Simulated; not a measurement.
**Density of states of LaMg**

```cif
data_structure
_symmetry_space_group_name_H-M 'Pm-3m'
_symmetry_Int_Tables_number 221
_cell_length_a 3.9650
_cell_length_b 3.9650
_cell_length_c 3.9650
_cell_angle_alpha 90.000
_cell_angle_beta 90.000
_cell_angle_gamma 90.000
_cell_volume 62.33
loop_
_atom_site_label
_atom_site_type_symbol
_atom_site_symmetry_multiplicity
_atom_site_Wyckoff_symbol
_atom_site_fract_x
_atom_site_fract_y
_atom_site_fract_z
_atom_site_occupancy
La1 La 1 b 0.50000 0.50000 0.50000 1
Mg1 Mg 1 a 0.00000 0.00000 0.00000 1
```

The runs use the primitive cell with vectors (3.965, 0.000, 0.000), (0.000, 3.965, 0.000), (0.000, 0.000, 3.965) Å, to which the k mesh refers.

The cell is COD entry 9008820, as deposited and not checked against the literature; nothing was relaxed.

No spin–orbit coupling, which matters for the heavy atoms here.

Computed with DFT, PBE, all-electron LAPW, scalar-relativistic.

Numerical set-up: a Γ-centred 10×10×10 k mesh, Fermi–Dirac smearing of 0.08 eV, basis error target 0.25 meV/atom, no spin polarisation.

States per eV and cell, averaged over 0.6 eV, from -4.6 to 0.6 eV, with energies (bin centres) from the Fermi level; empty bins are left out. The partial columns, the largest 5 alone, are projections on Löwdin-orthogonalised atomic shells (those that the program's projection atoms carry: the occupied ones and, for some elements, an empty d or f shell; other empty shells have no column), summed over atoms of an element. Weights on diffuse s and p shells depend on that basis and aren't pure angular character.

```
E (eV)  total  La 5d  Mg 3s  La 6s  La 4f  La 5p
  -4.4   0.15   0.00   0.06   0.08   0.00   0.00
  -3.8   0.32   0.01   0.13   0.16   0.00   0.01
  -3.2   0.57   0.08   0.25   0.22   0.00   0.02
  -2.6   1.94   0.83   0.82   0.21   0.01   0.04
  -2.0   0.42   0.25   0.12   0.04   0.00   0.01
  -1.4   0.72   0.42   0.06   0.18   0.01   0.01
  -0.8   2.45   1.60   0.08   0.46   0.08   0.02
  -0.2   2.19   1.75   0.04   0.05   0.12   0.02
   0.4   1.41   0.89   0.05   0.01   0.18   0.01
```

Problem. Which of the resolved shells contributes most within 0.3 eV of the Fermi level?

Solution. La 5d, with 76 % of all states there; La 4f follows with 8 %.

Problem. Where is the centre of the filled La 5d states between -14 eV and the top of the filled states?

Solution. -1.03 eV from the Fermi level.

Cost: the run behind this (2 atoms in its input) took 16 s (wall time) on one thread of AMD EPYC 7B13 (Zen 3), with a peak memory of 0.37 GiB. Command: `dft run input.yaml --threads 1 --pin off --max-ram 2048MiB --backend cpu --events-out ev --progress --plain --runs-dir out`. The host was shared, and the program was a development build.
